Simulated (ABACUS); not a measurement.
# CuI (Marshite) (F-43m) in ABACUS: further runs

The runs below take CuI (Marshite) through single point, relaxation of cell and atoms, with TPSS, rPW86PBE.

Program: ABACUS 3.10.1. These are calculated values, not measurements. Logs are shortened: lines on timing, memory, paths and dates and some standing lists are left out, and cuts for length are marked.

## Step 1: The crystal as given

Symmetry: F-43m, No. 216, cubic system. The conventional cell has a = 6.063 Å, b = 6.063 Å, c = 6.063 Å, α = 90.00°, β = 90.00°, γ = 90.00°. I (site symmetry -43m) has 4 Cu at 2.63 Å as nearest neighbours. Cu (site symmetry -43m) has 4 I at 2.63 Å as nearest neighbours.

## Step 2: Single point, TPSS

File INPUT:

```
INPUT_PARAMETERS
suffix              CuI
calculation         scf
basis_type          pw
pseudo_dir          ./
symmetry            1
dft_functional      MGGA_X_TPSS+MGGA_C_TPSS
ecutwfc             106
pseudo_rcut         10
nspin               1
nbands              28
ks_solver           dav
smearing_method     fd
smearing_sigma      0.00367493
scf_thr             1e-08
scf_nmax            100
mixing_type         broyden
mixing_beta         0.7
cal_force           1
cal_stress          1
mixing_tau          1
out_chg             1
kpar                4
```

File STRU:

```
ATOMIC_SPECIES
I 126.9045 I_ONCV_PBE-1.2.upf
Cu 63.5460 Cu_ONCV_PBE-1.2.upf

LATTICE_CONSTANT
1.8897261246

LATTICE_VECTORS
0.0000000000 3.0315000000 3.0315000000
3.0315000000 0.0000000000 3.0315000000
3.0315000000 3.0315000000 0.0000000000

ATOMIC_POSITIONS
Direct

I
0.0
1
0.0000000000 0.0000000000 0.0000000000 1 1 1

Cu
0.0
1
0.7500000000 0.7500000000 0.7500000000 1 1 1
```

File KPT:

```
K_POINTS
0
Gamma
5 5 5 0 0 0
```

Potentials or basis: SG15 ONCV 1.2 PBE, plane waves.

Command:

```bash
$ OMP_NUM_THREADS=1 mpirun -np 4 abacus > log
```

running log:

```text
ABACUS v3.10.1

               Atomic-orbital Based Ab-initio Computation at UStc

 ------------------------------------------------------------------------------------

 READING GENERAL INFORMATION
                           global_out_dir = OUT.CuI/
                           global_in_card = INPUT
                               pseudo_dir = ./
                              orbital_dir =
                                    DSIZE = 4
                                    GSIZE = 1

 READING UNITCELL INFORMATION
                                    ntype = 2
                  lattice constant (Bohr) = 1.88973
              lattice constant (Angstrom) = 1

 READING ATOM TYPE 1
                               atom label = I
                      L=0, number of zeta = 1
                      L=1, number of zeta = 1
                      L=2, number of zeta = 1
             number of atom for this type = 1

 READING ATOM TYPE 2
                               atom label = Cu
                      L=0, number of zeta = 1
                      L=1, number of zeta = 1
                      L=2, number of zeta = 1
             number of atom for this type = 1

                        TOTAL ATOM NUMBER = 2
DIRECT COORDINATES
    atom                   x                   y                   z     mag                  vx                  vy                  vz
taud_I1            0.0000000000        0.0000000000        0.0000000000  0.0000        0.0000000000        0.0000000000        0.0000000000
taud_Cu1            0.7500000000        0.7500000000        0.7500000000  0.0000        0.0000000000        0.0000000000        0.0000000000

                          Volume (Bohr^3) = 376.01
                             Volume (A^3) = 55.7189

 Lattice vectors: (Cartesian coordinate: in unit of a_0)
                   +0             +3.0315             +3.0315
              +3.0315                  +0             +3.0315
              +3.0315             +3.0315                  +0
 Reciprocal vectors: (Cartesian coordinate: in unit of 2 pi/a_0)
            -0.164935           +0.164935           +0.164935
            +0.164935           -0.164935           +0.164935
            +0.164935           +0.164935           -0.164935
 The esolver type has been set to : ksdft_pw

                PAO radial cut off (Bohr) = 10

 Read in pseudopotential file is I_ONCV_PBE-1.2.upf
                     pseudopotential type = NC
          exchange-correlation functional = PBE
                 nonlocal core correction = 0
                        valence electrons = 17
                                     lmax = 2
                           number of zeta = 0
                     number of projectors = 6
                           L of projector = 0
                           L of projector = 0
                           L of projector = 1
                           L of projector = 1
                           L of projector = 2
                           L of projector = 2
 XC functional updated to : MGGA_X_TPSS+MGGA_C_TPSS
          exchange-correlation functional = MGGA_X_TPSS+MGGA_C_TPSS
                PAO radial cut off (Bohr) = 10

 Read in pseudopotential file is Cu_ONCV_PBE-1.2.upf
                     pseudopotential type = NC
          exchange-correlation functional = PBE
                 nonlocal core correction = 0
                        valence electrons = 19
                                     lmax = 2
                           number of zeta = 0
                     number of projectors = 6
                           L of projector = 0
                           L of projector = 0
                           L of projector = 1
                           L of projector = 1
                           L of projector = 2
                           L of projector = 2
 XC functional updated to : MGGA_X_TPSS+MGGA_C_TPSS
          exchange-correlation functional = MGGA_X_TPSS+MGGA_C_TPSS
     initial pseudo atomic orbital number = 0

 SETUP THE ELECTRONS NUMBER
             electron number of element I = 17
       total electron number of element I = 17
            electron number of element Cu = 19
      total electron number of element Cu = 19
            AUTOSET number of electrons:  = 36
                           occupied bands = 18
                                   NBANDS = 28
                                   NLOCAL = 18

%%%%%%%%%%%%%%%%%%%%%%%%%%%%%%%%%%%%%%%%%%%%%%%%%%%%%%%%%%%%%%%%%%%%%%%%%%%%%%%%%%%%%%%%%%%%%%%%%%%%%%%%%%
 Warning: the number of valence electrons in pseudopotential > 7 for I: [Kr] 4d10 5s2 5p5
 Warning: the number of valence electrons in pseudopotential > 11 for Cu: [Ar] 3d10 4s1
 Pseudopotentials with additional electrons can yield (more) accurate outcomes, but may be less efficient.
 If you're confident that your chosen pseudopotential is appropriate, you can safely ignore this warning.
%%%%%%%%%%%%%%%%%%%%%%%%%%%%%%%%%%%%%%%%%%%%%%%%%%%%%%%%%%%%%%%%%%%%%%%%%%%%%%%%%%%%%%%%%%%%%%%%%%%%%%%%%%

[... 61 lines left out ...]
                                       S6 = 0
                              POINT GROUP = T_d
                                       C2 = 3
                                       C3 = 8
                                       C4 = 0
                                       C6 = 0
                                       S1 = 6
                                       S3 = 0
                                       S4 = 6
                                       S6 = 0
               POINT GROUP IN SPACE GROUP = T_d

 SETUP K-POINTS
                                    nspin = 1
                   Input type of k points = Monkhorst-Pack(Gamma)
                                   nkstot = 125
                       right hand lattice = 1
(for reciprocal lattice: )
                             BRAVAIS TYPE = 2
                     BRAVAIS LATTICE NAME = 02. Cubic I (body-centered)
                                    ibrav = 2
                       right hand lattice = 1
(for k-lattice: )
                             BRAVAIS TYPE = 2
                     BRAVAIS LATTICE NAME = 02. Cubic I (body-centered)
                                    ibrav = 2
                       right hand lattice = 1
                        ROTATION MATRICES = 48
                               nkstot_ibz = 10
K-POINTS REDUCTION ACCORDING TO SYMMETRY
     IBZ    DIRECT_X    DIRECT_Y    DIRECT_Z  WEIGHT  ibz2bz
       1  0.00000000  0.00000000  0.00000000  0.0080       0
       2  0.20000000  0.20000000  0.20000000  0.0640       1
       3  0.40000000  0.40000000  0.40000000  0.0640       2
       4  0.20000000  0.20000000  0.00000000  0.0480       6
       5  0.40000000  0.40000000  0.20000000  0.1920       7
       6 -0.40000000  0.40000000  0.40000000  0.1920       8
       7  0.40000000  0.20000000  0.20000000  0.0960       9
       8  0.40000000  0.40000000  0.00000000  0.0480      12
       9 -0.20000000  0.40000000  0.40000000  0.0960      13
      10 -0.40000000  0.40000000  0.20000000  0.1920      38

                               nkstot now = 10
[... K-POINTS DIRECT COORDINATES: 10 rows ...]

           k-point number in this process = 3
       minimum distributed K point number = 2
[... stars of the k points ...]

[... K-POINTS CARTESIAN COORDINATES: 3 rows ...]

[... K-POINTS DIRECT COORDINATES: 3 rows ...]

 SETUP PLANE WAVES FOR WAVE FUNCTIONS
     energy cutoff for wavefunc (unit:Ry) = 106
              fft grid for wave functions = [ 54, 54, 54 ]
                    number of plane waves = 7727
                         number of sticks = 511

 PARALLEL PW FOR WAVE FUNCTIONS
     PROC   COLUMNS(POT)             PW
        1            511           7727
 --------------- sum -------------------
        1            511           7727

 SETUP NONLOCAL PSEUDOPOTENTIALS IN PLANE WAVE BASIS
 I non-local projectors:
 projector 1 L=0
 projector 2 L=0
 projector 3 L=1
 projector 4 L=1
 projector 5 L=2
 projector 6 L=2
 Cu non-local projectors:
 projector 1 L=0
 projector 2 L=0
 projector 3 L=1
 projector 4 L=1
 projector 5 L=2
 projector 6 L=2
      TOTAL NUMBER OF NONLOCAL PROJECTORS = 36

 Init Non-Local PseudoPotential table :
 Init Non-Local-Pseudopotential done.

                                     npwx = 6934

 -------------------------------------------
 SELF-CONSISTENT
 -------------------------------------------
                                 init_chg = atomic

 PW ALGORITHM --------------- ION=   1  ELEC=   1--------------------------------

 Notice: Threshold on eigenvalues was too large.
 hsover_error=0.36 > DRHO=0.134553
 Origin diag ethr = 0.01
 New diag ethr = 0.00037376

 Density error is 0.162176987615
                          Error Threshold = 0.000373759572579
----------------------------------------------------------
     Energy           Rydberg                 eV
----------------------------------------------------------
 E_KohnSham     -563.4246842313      -7665.7860993960
 E_Harris       -554.5376556465      -7544.8718723541
 E_Fermi        0.6374141005         8.6724637519
----------------------------------------------------------
[... 87 lines left out ...]
 Density error is 3.78022949722e-09
                          Error Threshold = 1.43292945976e-10
----------------------------------------------------------
     Energy           Rydberg                 eV
----------------------------------------------------------
 E_KohnSham     -563.5191992978      -7667.0720428471
 E_KS(sigma->0) -563.5191992956      -7667.0720428171
 E_Harris       -563.5180313627      -7667.0561522757
 E_band         -61.3981962165       -835.3653154662
 E_one_elec     -417.9772957997      -5686.8728575079
 E_Hartree      214.0336396442       2912.0770628402
 E_xc           -54.2525129352       -738.1433067370
 E_Ewald        -305.3230302027      -4154.1329413825
 E_entropy(-TS) -0.0000000044        -0.0000000600
 E_descf        0.0000000000         0.0000000000
 E_exx          0.0000000000         0.0000000000
 E_Fermi        0.7168308429         9.7529839661
----------------------------------------------------------

 charge density convergence is achieved
 final etot is -7667.0720428 eV
 EFERMI = 9.7529839661 eV

 STATE ENERGY(eV) AND OCCUPATIONS    NSPIN == 1
 1/3 kpoint (Cartesian) = 0.0000 0.0000 0.0000 (6879 pws)
       1       -102.908      0.0160000
       2       -60.1992      0.0160000
       3       -60.1992      0.0160000
       4       -60.1992      0.0160000
       5       -36.4105      0.0160000
       6       -36.4105      0.0160000
[... 80 lines left out ...]
      27        23.0772        0.00000
      28        23.0772        0.00000

------------------------------------------------------------------------------------------
 TOTAL-FORCE (eV/Angstrom)
------------------------------------------------------------------------------------------
                        I1         0.0000000000         0.0000000000         0.0000000000
                       Cu1         0.0000000000         0.0000000000         0.0000000000
------------------------------------------------------------------------------------------

----------------------------------------------------------------
 TOTAL-STRESS (KBAR)
----------------------------------------------------------------
         2.4351139792        -0.0000000000         0.0000000000
        -0.0000000000         2.4351139792         0.0000000000
        -0.0000000000         0.0000000000         2.4351139792
----------------------------------------------------------------
 TOTAL-PRESSURE: 2.435114 KBAR

 --------------------------------------------
 !FINAL_ETOT_IS -7667.0720428471040577 eV
 --------------------------------------------
```

It took 87 s on 4 MPI ranks of Intel Xeon Platinum 8259CL at 2.50GHz (Skylake/Cascade Lake), shared host; peak memory 0.6 GiB.

Results:

| Item | Value |
| --- | --- |
| Free energy | -7667.0720 eV |
| Pressure | 0.2 GPa |
| Band gap on the k mesh | 1.34 eV, direct |

Caveat: the potentials were made for another functional, which shifts forces and pressure; spin-orbit coupling is left out, which moves the levels of the heavy elements. TPSS opens gaps a little over a GGA but as a rule still falls short of measured ones.

## Step 3: Relaxation of cell and atoms, TPSS

Changes to INPUT since step 2:

```diff
@@ -2,3 +2,3 @@
 suffix              CuI
-calculation         scf
+calculation         cell-relax
 basis_type          pw
@@ -10,3 +10,3 @@
 nspin               1
-nbands              28
+nbands              22
 ks_solver           dav
@@ -21,3 +21,7 @@
 mixing_tau          1
-out_chg             1
+relax_nmax          60
+force_thr_ev        0.005
+relax_method        cg
+out_stru            1
+stress_thr          0.5
 kpar                4
```

Changes to STRU since step 2:

```diff
@@ -13,3 +13,3 @@
 ATOMIC_POSITIONS
-Direct
+Cartesian
 
@@ -23,2 +23,2 @@
 1
-0.7500000000 0.7500000000 0.7500000000 1 1 1
+4.5472500000 4.5472500000 4.5472500000 1 1 1
```

KPT is that of step 2.

Potentials or basis: SG15 ONCV 1.2 PBE, plane waves.

Command:

```bash
$ OMP_NUM_THREADS=1 mpirun -np 4 abacus > log
```

Wall time 1.8 min (4 MPI ranks of Intel Xeon Platinum 8259CL at 2.50GHz (Skylake/Cascade Lake), shared host); peak memory 0.6 GiB.

The run converged. Its results:

```yaml
Free_energy: -7667.0723 eV
Relaxed_volume: 28.02 Å³/atom
Relaxed_cell: a = 4.295 Å, b = 4.295 Å, c = 4.295 Å, α = 60.00°, β = 60.00°, γ = 60.00°
Space_group_after_relaxing_to_0.05_Å: F-43m (No. 216)
Energy_gained_by_relaxing: 0.1 meV/atom
Ionic_steps: 2
Pressure_after_relaxing: 0.0 GPa
Band_gap_on_the_k_mesh: 1.33 eV, direct
```

Step by step:
| step | energy change (eV) | largest force (eV/Å) | pressure (GPa) | volume (Å³) |
| --- | --- | --- | --- | --- |
| 1 | 0.0000 | 0.0000 | 0.22 | 55.72 |
| 2 | -0.0002 | 0.0000 | 0.00 | 56.04 |

Final structure:
```
CELL_PARAMETERS angstrom
0.00000 3.03737 3.03737
3.03737 0.00000 3.03737
3.03737 3.03737 0.00000
ATOMIC_POSITIONS crystal
I 0.00000 0.00000 0.00000
Cu 0.75000 0.75000 0.75000
```

Levels at points of the mesh, in eV from the valence-band top:
| k point | band 15 | band 16 | band 17 | band 18 | band 19 | band 20 | band 21 | band 22 |
| --- | --- | --- | --- | --- | --- | --- | --- | --- |
| (0.00, 0.00, 0.00) | -1.79 | 0.00 | 0.00 | 0.00 | 1.33 | 5.13 | 5.13 | 5.13 |

Caveat: the potentials were made for another functional, which shifts forces and pressure; spin-orbit coupling is left out, which moves the levels of the heavy elements.

[end of part 1 of 2]
